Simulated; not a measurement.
**InRh: equation of state with PBE**

Crystal: InRh.

```xyz
2
Lattice="3.1960 0.0000 0.0000 0.0000 3.1960 0.0000 0.0000 0.0000 3.1960" Properties=species:S:1:pos:R:3 pbc="T T T"
In    1.5980    1.5980    1.5980
Rh    0.0000    0.0000    0.0000
```

| Quantity | Value |
| --- | --- |
| Program | unnamed code |
| Task | equation of state |
| Functional | PBE |
| Potentials or basis | built-in PAW |
| Cutoff | 420 eV |
| Density cutoff | 1680 eV |
| k mesh | 8 × 8 × 8 |
| Occupations | fermi-dirac, width 0.05 eV |
| Spin | no spin polarisation |

```yaml
Equilibrium_volume: 16.96 Å³/atom
Bulk_modulus: 151 GPa
Pressure_derivative_of_the_bulk_modulus: 5.1
```

Energy against volume, from the lowest point:
| volume (Å³/atom) | energy (meV/atom) |
| --- | --- |
| 15.343 | 88.57 |
| 15.670 | 54.00 |
| 15.996 | 28.85 |
| 16.323 | 12.04 |
| 16.649 | 2.71 |
| 16.976 | 0.00 |
| 17.302 | 3.15 |

All runs of the series together: 5.5 s on 2 threads of Arm Neoverse V2, on a shared host.

PBE usually gives volumes a little too large and moduli too small. Zero-point motion and thermal expansion aren't in these numbers.
